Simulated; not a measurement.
# NbRh (P4/mmm): a series of runs

Runs on NbRh. Level: PBE. Tasks: single point.

All numbers are computed with an electronic-structure code; they aren't measurements. Logs are shortened: lines on timing, memory, paths and dates and some standing lists are left out, and cuts for length are marked.

### 1 The structure

The structure is tetragonal, space group P4/mmm (No. 123). The conventional cell has a = 2.842 Å, b = 2.842 Å, c = 3.809 Å, α = 90.00°, β = 90.00°, γ = 90.00°. Rh (site symmetry 4/mmm) has 8 Nb at 2.77 Å and 4 Rh at 2.84 Å as nearest neighbours. Nb (site symmetry 4/mmm) has 8 Rh at 2.77 Å and 4 Nb at 2.84 Å as nearest neighbours.

### 2 Single point, PBE

File input.yaml:

```yaml
crystal:
  lattice:
    - [2.842, 0.0, 0.0]
    - [0.0, 2.842, 0.0]
    - [0.0, 0.0, 3.809]
  atoms:
    - { symbol: Rh, position: [0.5, 0.5, 0.5] }
    - { symbol: Nb, position: [0.0, 0.0, 0.0] }
hamiltonian:
  xc: pbe
  pseudopotentials: { kind: paw }
kpoints:
  mp_grid: { grid: [9, 9, 7] }
scf:
  occupations: { method: gaussian, width: 0.021 }
output:
  forces: true
  stress: true
  eigenvalues: true
  write_density: true
  write_potential: true
  elf: true
  volumetric_format: npy
```

Potentials or basis: built-in PAW.

Command:

```sh
$ dft run input.yaml --threads 2 --pin off --max-ram 5632MiB --backend cpu --events-out ev --progress --plain --runs-dir out
```

What it wrote:

```text
Warning: RAYON_NUM_THREADS=2 ignored (pool sized by the plan → 2); use --threads N
Engine: dft, aarch64-unknown-linux-gnu
Pseudopotentials: kind: paw
Pseudopotential: Rh, paw, valence charge 17, recommended cutoff 420 eV (normal), Rh.paw
Pseudopotential: Nb, paw, valence charge 13, recommended cutoff 420 eV (normal), Nb.paw
Functional definition: PBE
  parameter kappa = 0.804
  parameter beta = 0.06672455060314922
  exchange = pbe_x(kappa = kappa, mu = beta*pi^2/3)
  correlation = pbe_c(beta = beta)
Crystal: 2 atoms, lattice volume = 30.765 Å³
Basis set: ecut = 420 eV, 617 PW (Γ), exchange–correlation on 40×40×54 points (8 copies of the dense FFT grid, shifted against one another)
Bands: 19, of which v1, the nominal top of the filled ones, is band 15 counted from 1 (14 counted from 0)
Symmetry: 16 space group operations
Space group: P4/mmm (ITA 123), of the structure as read, at distance tolerance 3.1e-5 Å
k-points: 60 of 567
Non-local potential: Rh, projectors of the file, l = 0: 3, l = 1: 2, l = 2: 2, l = 3: 1
Non-local potential: Nb, projectors of the file, l = 0: 3, l = 1: 2, l = 2: 2, l = 3: 1
PAW form: soft (Blöchl's): semilocal exchange-correlation on the pseudo side does not see the compensation charge
PAW one-centre angular grid: Rh, 590 points (default); XC on 64 Gauss nodes
PAW one-centre angular grid: Nb, 590 points (default); XC on 64 Gauss nodes
Initial density: superposition of atomic densities (neutral atoms: chi_scale 0, normalization atom), corrected by the library's trained network
Initial wavefunctions: pseudopotential atomic-orbital guess
Functional: x = pbe(κ = 0.804, μ = 0.2195149727645171), c = pbe(β = 0.06672455060314922)
SCF iter   1: F=—  HF=-10956.001798 eV  |F-HF|=—  |Δ(HF+E_count)|=         —  Δρ=8.69e-3  dr2=3.43e-2  ethr=1.77e-3  ⟨swp⟩=5.1  Hψ=4767  notcnv=0
preconditioner: auto → none  [insulator: Δε(μ)=0.033 eV  Ē_g=5.300 eV  σ=0.021 eV  W_gap=0.74  n_scr=6 (ndim 8)  ℏωp=25.0 eV  f_vac=0.000  D(μ)=0.88/eV (n_scr^D=6)  ε∞_Penn≈23.3]
SCF iter   2: F=—  HF=-10955.999817 eV  |F-HF|=—  |Δ(HF+E_count)|=   1.98e-3  Δρ=2.78e-3  dr2=3.91e-3  ethr=1.14e-4  ⟨swp⟩=1.9  Hψ=1810  notcnv=0  defer=17
SCF iter   3: F=—  HF=-10955.999464 eV  |F-HF|=—  |Δ(HF+E_count)|=   3.53e-4  Δρ=8.50e-4  dr2=3.36e-4  ethr=1.30e-5  ⟨swp⟩=1.3  Hψ=1139  notcnv=0  defer=17
SCF iter   4: F=—  HF=-10955.999439 eV  |F-HF|=—  |Δ(HF+E_count)|=   2.49e-5  Δρ=1.07e-4  dr2=2.23e-6  ethr=1.12e-6  ⟨swp⟩=1.9  Hψ=1268  notcnv=0  defer=17
SCF iter   5: F=—  HF=-10955.999448 eV  |F-HF|=—  |Δ(HF+E_count)|=   9.37e-6  Δρ=2.20e-5  dr2=4.99e-8  ethr=7.44e-9  ⟨swp⟩=2.1  Hψ=1660  notcnv=0  defer=17
SCF iter   6: F=-10955.999448 eV  HF=-10955.999448 eV  |F-HF|=4.86e-10  |Δ(HF+E_count)|=   1.62e-8  Δρ=3.34e-6  dr2=1.65e-9  ethr=1.66e-10  ⟨swp⟩=5.7  Hψ=6684  notcnv=0
SCF 1 converged in 6 iterations: F = -10955.999448 eV  dr2 = 1.65e-9
SCF converged after 6 iterations
Free energy (F): -10955.999448 eV
Harris-Foulkes:  -10955.999448 eV  (|F-HF|=4.86e-10)
Internal energy: -10955.999442 eV  (E = F + TS)
E sigma→0 (E₀):  -10955.999445 eV
Entropy (-TS):   -0.000006 eV (-0.003 meV/atom)
Fermi energy:    20.656569 eV
--- Per-component energies (eV) ---
  E_band       = -148.632478
  E_kinetic    = 970.793349
  E_local      = -2367.837348  (includes V_loc(G=0)·N_el)
  E_nonlocal   = 473.320464
  E_hartree    = 823.683579
  E_xc         = -398.996536
  E_vxc        = -493.599768  (∫ρ·V_xc dr)
  E_paw        = -6660.158084  (= ΣΔE_a)
  E_vpaw       = -378.677049  (= ΣTr[D̂ρ^β])
  E_aug_tail   = 0.000870  (compensation charges beyond the density's cutoff)
  E_ewald      = -3796.805736
  E_smearing   = -0.000006  (= −TS)
  E_closure    = 0.000000  (closes the sum)
  Σ components = -10955.999448   (vs F -10955.999448, Δ=0.00e0)
--- Forces (eV/Å), atoms counted from 1 ---
  atom   1  Rh     0.00000000    -0.00000000     0.00000000
  atom   2  Nb    -0.00000000    -0.00000000     0.00000000
  max |Σ_I F_I| component: 4.12e-29 eV/Å
--- Stress (GPa, compression-positive) ---
        5.878897       0.000000       0.000000
        0.000000       5.878897       0.000000
        0.000000       0.000000       9.988737
  P = ⅓ Tr σ = 7.2488 GPa (72.488 kbar)
--- Band table (eV; the first three rows and the last of 60) ---
  k-point 0: bands = ["-57.8050", "-34.1658", "-25.7572", "-25.5720", "-25.5720", "-10.2460", "-9.7185", "-9.7185", "13.5977", "15.1689", "15.6493", "18.4040", "18.4040", "19.7340", "19.9590", "21.8783", "24.8352", "24.8352", "25.0783"]
  k-point 1: bands = ["-57.8049", "-34.1666", "-25.7549", "-25.5717", "-25.5717", "-10.2652", "-9.7198", "-9.7198", "13.8973", "15.3464", "15.7695", "18.5121", "18.5121", "19.4915", "19.9891", "21.5546", "24.3672", "24.3672", "24.4446"]
  k-point 2: bands = ["-57.8048", "-34.1686", "-25.7496", "-25.5712", "-25.5712", "-10.3083", "-9.7229", "-9.7229", "14.7149", "15.7989", "16.0996", "18.7950", "18.7950", "18.9020", "20.0591", "20.6074", "23.0743", "23.4293", "23.4293"]
  k-point 59: bands = ["-57.7686", "-33.9445", "-25.7675", "-25.7669", "-25.7139", "-10.5568", "-10.5561", "-10.1087", "16.5420", "16.9617", "17.2889", "17.4084", "18.8468", "18.9435", "19.6650", "21.2582", "23.4742", "26.1070", "29.1941"]
```

rho_z.tsv:

```text
# z_ang	rho[e/angstrom^3]
# format = dft-planar-average/11
# lattice	2.842000000	0.000000000	0.000000000
# lattice	0.000000000	2.842000000	0.000000000
# lattice	0.000000000	0.000000000	3.809000000
# sites	2
# site	45	1.421000000	1.421000000	1.904500000
# site	41	0.000000000	0.000000000	0.000000000
0.000000	1.233231e0
0.141074	1.202909e0
0.282148	1.098921e0
0.423222	9.152441e-1
0.564296	6.963274e-1
0.705370	5.126060e-1
[... 19 lines left out ...]
3.526852	1.098921e0
3.667926	1.202909e0
```

v_z.tsv:

```text
# z_ang	v_es[eV]	v_tot[eV]
# format = dft-planar-average/11
# xc	pbe
# density_cutoff_ev	1680
# datasets	Rh=:simpson_from_first_knot:soft	Nb=:simpson_from_first_knot:soft
# lattice	2.842000000	0.000000000	0.000000000
# lattice	0.000000000	2.842000000	0.000000000
# lattice	0.000000000	0.000000000	3.809000000
# sites	2
# site	45	1.421000000	1.421000000	1.904500000
# site	41	0.000000000	0.000000000	0.000000000
0.000000	-2.535927e-1	-1.469681e1
0.141074	5.078411e-1	-1.382817e1
0.282148	2.657449e0	-1.134700e1
0.423222	5.817500e0	-7.633937e0
0.564296	9.444619e0	-3.304235e0
0.705370	1.286490e1	8.359128e-1
[... 19 lines left out ...]
3.526852	2.657449e0	-1.134700e1
3.667926	5.078411e-1	-1.382817e1
```

Run time: 1.1 s. Hardware: 2 threads of Arm Neoverse V2, shared host; peak memory 0.32 GiB.

Results:

```yaml
Free_energy: -10955.9994 eV
Pressure: 7.2 GPa
```

Stress tensor (GPa, compression positive):
```
5.88 0.00 0.00
0.00 5.88 0.00
0.00 0.00 9.99
```

Levels at points of the mesh, in eV from the Fermi level:
```
           k point  band 12  band 13  band 14  band 15  band 16  band 17  band 18  band 19
(0.00, 0.00, 0.00)    -2.25    -2.25    -0.92    -0.70     1.22     4.18     4.18     4.42
```

### 3 Single point, PBE

input.yaml, as its differences from that of step 2:

```diff
@@ -14,3 +14,3 @@
 scf:
-  occupations: { method: gaussian, width: 0.021 }
+  occupations: { method: gaussian, width: 0.022 }
 output:
@@ -19,5 +19 @@
   eigenvalues: true
-  write_density: true
-  write_potential: true
-  elf: true
-  volumetric_format: npy
```

Potentials or basis: built-in PAW.

Command:

```sh
$ dft run input.yaml --threads 2 --pin off --max-ram 5632MiB --backend cpu --events-out ev --progress --plain --runs-dir out
```

It took 0.79 s on 2 threads of Arm Neoverse V2, shared host; peak memory 0.31 GiB.

The run converged. Its results:

| Quantity | Value |
| --- | --- |
| Free energy | -10955.9994 eV |
| Pressure | 7.2 GPa |

Stress tensor (GPa, compression positive):
```
5.88 0.00 0.00
0.00 5.88 0.00
0.00 0.00 9.99
```

Levels at points of the mesh, in eV from the Fermi level:
```tsv
k point	band 13	band 14	band 15	band 16	band 17	band 18
(0.00, 0.00, 0.00)	-2.25	-0.92	-0.70	1.22	4.18	4.18
```

### 4 Single point, PBE

input.yaml, as its differences from that of step 3:

```diff
@@ -14,3 +14,3 @@
 scf:
-  occupations: { method: gaussian, width: 0.022 }
+  occupations: { method: gaussian, width: 0.023 }
 output:
@@ -19 +19,5 @@
   eigenvalues: true
+  write_density: true
+  write_potential: true
+  elf: true
+  volumetric_format: npy
```

Command:

```sh
$ dft run input.yaml --threads 2 --pin off --max-ram 5632MiB --backend cpu --events-out ev --progress --plain --runs-dir out
```

Wall time 1.1 s (2 threads of Arm Neoverse V2, shared host); peak memory 0.32 GiB.

It converged, with:

* Free energy: -10955.9994 eV
* Pressure: 7.2 GPa
* Band gap on the k mesh: none (metal or under the smearing width)

Stress tensor (GPa, compression positive):
```
5.88 0.00 0.00
0.00 5.88 0.00
0.00 0.00 9.99
```

Levels at points of the mesh, in eV from the Fermi level:
```tsv
k point	band 11	band 12	band 13	band 14	band 15	band 16	band 17	band 18	band 19
(0.00, 0.00, 0.00)	-5.01	-2.25	-2.25	-0.92	-0.70	1.22	4.18	4.18	4.42
```

### 5 Single point, PBE

input.yaml, as its differences from that of step 4:

```diff
@@ -14,3 +14,3 @@
 scf:
-  occupations: { method: gaussian, width: 0.023 }
+  occupations: { method: gaussian, width: 0.024 }
 output:
@@ -19,5 +19 @@
   eigenvalues: true
-  write_density: true
-  write_potential: true
-  elf: true
-  volumetric_format: npy
```

Potentials or basis: built-in PAW.

Command:

```sh
$ dft run input.yaml --threads 2 --pin off --max-ram 5632MiB --backend cpu --events-out ev --progress --plain --runs-dir out
```

What it wrote:

```text
Warning: RAYON_NUM_THREADS=2 ignored (pool sized by the plan → 2); use --threads N
[... 9 set-up lines as earlier in the session ...]
Crystal: 2 atoms, lattice volume = 30.765 Å³
Basis set: ecut = 420 eV, 617 PW (Γ), exchange–correlation on 40×40×54 points (8 copies of the dense FFT grid, shifted against one another)
Bands: 19, of which v1, the nominal top of the filled ones, is band 15 counted from 1 (14 counted from 0)
[... 2 set-up lines as earlier in the session ...]
k-points: 60 of 567
[... 5 set-up lines as earlier in the session ...]
[... 10 lines left out ...]
SCF 1 converged in 6 iterations: F = -10955.999450 eV  dr2 = 1.87e-9
SCF converged after 6 iterations
Free energy (F): -10955.999450 eV
Harris-Foulkes:  -10955.999450 eV  (|F-HF|=4.11e-10)
Internal energy: -10955.999429 eV  (E = F + TS)
E sigma→0 (E₀):  -10955.999439 eV
Entropy (-TS):   -0.000021 eV (-0.010 meV/atom)
Fermi energy:    20.656405 eV
--- Per-component energies (eV) ---
  E_band       = -148.632113
  E_kinetic    = 970.793362
  E_local      = -2367.837441  (includes V_loc(G=0)·N_el)
  E_nonlocal   = 473.320550
  E_hartree    = 823.683580
  E_xc         = -398.996519
  E_vxc        = -493.599750  (∫ρ·V_xc dr)
  E_paw        = -6660.158093  (= ΣΔE_a)
  E_vpaw       = -378.677054  (= ΣTr[D̂ρ^β])
  E_aug_tail   = 0.000870  (compensation charges beyond the density's cutoff)
  E_ewald      = -3796.805736
  E_smearing   = -0.000021  (= −TS)
  E_closure    = 0.000000  (closes the sum)
  Σ components = -10955.999450   (vs F -10955.999450, Δ=0.00e0)
--- Forces (eV/Å), atoms counted from 1 ---
  atom   1  Rh     0.00000000     0.00000000     0.00000000
  atom   2  Nb    -0.00000000    -0.00000000     0.00000000
  max |Σ_I F_I| component: 6.29e-29 eV/Å
--- Stress (GPa, compression-positive) ---
        5.878264       0.000000       0.000000
        0.000000       5.878264       0.000000
        0.000000       0.000000       9.988558
  P = ⅓ Tr σ = 7.2484 GPa (72.484 kbar)
--- Band table (eV; the first three rows and the last of 60) ---
  k-point 0: bands = ["-57.8050", "-34.1657", "-25.7573", "-25.5720", "-25.5720", "-10.2459", "-9.7184", "-9.7184", "13.5977", "15.1689", "15.6493", "18.4040", "18.4040", "19.7340", "19.9591", "21.8783", "24.8352", "24.8352", "25.0783"]
  k-point 1: bands = ["-57.8049", "-34.1666", "-25.7549", "-25.5717", "-25.5717", "-10.2652", "-9.7198", "-9.7198", "13.8973", "15.3464", "15.7695", "18.5121", "18.5121", "19.4915", "19.9891", "21.5546", "24.3672", "24.3672", "24.4446"]
  k-point 2: bands = ["-57.8048", "-34.1686", "-25.7496", "-25.5711", "-25.5711", "-10.3083", "-9.7229", "-9.7229", "14.7149", "15.7989", "16.0996", "18.7950", "18.7950", "18.9020", "20.0591", "20.6074", "23.0743", "23.4293", "23.4293"]
  k-point 59: bands = ["-57.7686", "-33.9445", "-25.7675", "-25.7669", "-25.7139", "-10.5568", "-10.5561", "-10.1087", "16.5420", "16.9617", "17.2889", "17.4084", "18.8468", "18.9435", "19.6650", "21.2582", "23.4742", "26.1071", "29.1941"]
```

Run time: 0.79 s. Hardware: 2 threads of Arm Neoverse V2, shared host; peak memory 0.31 GiB.

What came out:

| Item | Value |
| --- | --- |
| Free energy | -10955.9994 eV |
| Pressure | 7.2 GPa |
| Band gap on the k mesh | none (metal or under the smearing width) |

Stress tensor (GPa, compression positive):
```
5.88 0.00 0.00
0.00 5.88 0.00
0.00 0.00 9.99
```

### 6 Overview

```csv
smearing,gap on the mesh (eV),pressure (GPa)
gaussian 0.021 eV,-,7.2
gaussian 0.022 eV,-,7.2
gaussian 0.023 eV,none,7.2
gaussian 0.024 eV,none,7.2
```

Alike in all rows: task single point; level PBE; potentials or basis built-in PAW; no spin polarisation; cell as given; k mesh 9 × 9 × 7; cutoff (eV) 420.

Total energies depend on the potentials used, so only differences within one code and one set of settings carry meaning.
